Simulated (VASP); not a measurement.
Wanted: the native input for a VASP 6.6.1 run.

- Task: atomic charges
- Functional: PBEsol
- Potentials or basis: VASP PAW PBE potentials, release 64 (Te, Pd)
- Cutoff: 520 eV
- k mesh: 8 × 8 × 5
- Occupations: gaussian, width 0.02 eV
- Spin: no spin polarisation
- Further INCAR settings: ALGO = Normal; EDIFF = 1e-07

The structure of Te2Pd (Merenskyite) lies in POSCAR:

```
Te2Pd
1.0
    4.0365000000      0.0000000000      0.0000000000
   -2.0182500000      3.4957115424      0.0000000000
    0.0000000000      0.0000000000      5.1262000000
Te Pd
2 1
Direct
    0.6666666667      0.3333333333      0.7500000000
    0.3333333333      0.6666666667      0.2500000000
    0.0000000000      0.0000000000      0.0000000000
```

These files were run (other wordings do the same):

INCAR

```
SYSTEM = Te2Pd
PREC = Accurate ; ENCUT = 520
EDIFF = 1E-7 ; ISMEAR = 0
SIGMA = 0.02 ; LREAL = .False.
LASPH = .True. ; NELM = 60
ALGO = Normal ; ISIF = 2
LWAVE = .False. ; LCHARG = .True.
GGA = PS ; LORBIT = 11
LELF = .True. ; LVHAR = .True.
```

KPOINTS

```
Automatic mesh
0
Gamma
  8 8 5
  0 0 0
```

Potentials or basis: VASP PAW PBE potentials, release 64 (Te, Pd).

Run with:

```console
$ cat potpaw_PBE.64/Te/POTCAR potpaw_PBE.64/Pd/POTCAR > POTCAR
$ mpirun -np 1 vasp_std > vasp.out
```

It gave:

- Pressure: 2.4 GPa
- Largest force: 0.720 eV/Å
- Band gap on the k mesh: none (metal or under the smearing width)
- Valence electrons inside the program's atomic spheres: Te 3.33; Pd 9.66

Caveat: the PAW data sets were made with another functional, which shifts forces and pressure a little; the cell's inner coordinates are idealised or old, which leaves forces on the atoms.

It took 25 s on 1 thread of Intel(R) Xeon(R) 6975P-C (Granite Rapids), on a shared host, peak memory 0.2 GiB.
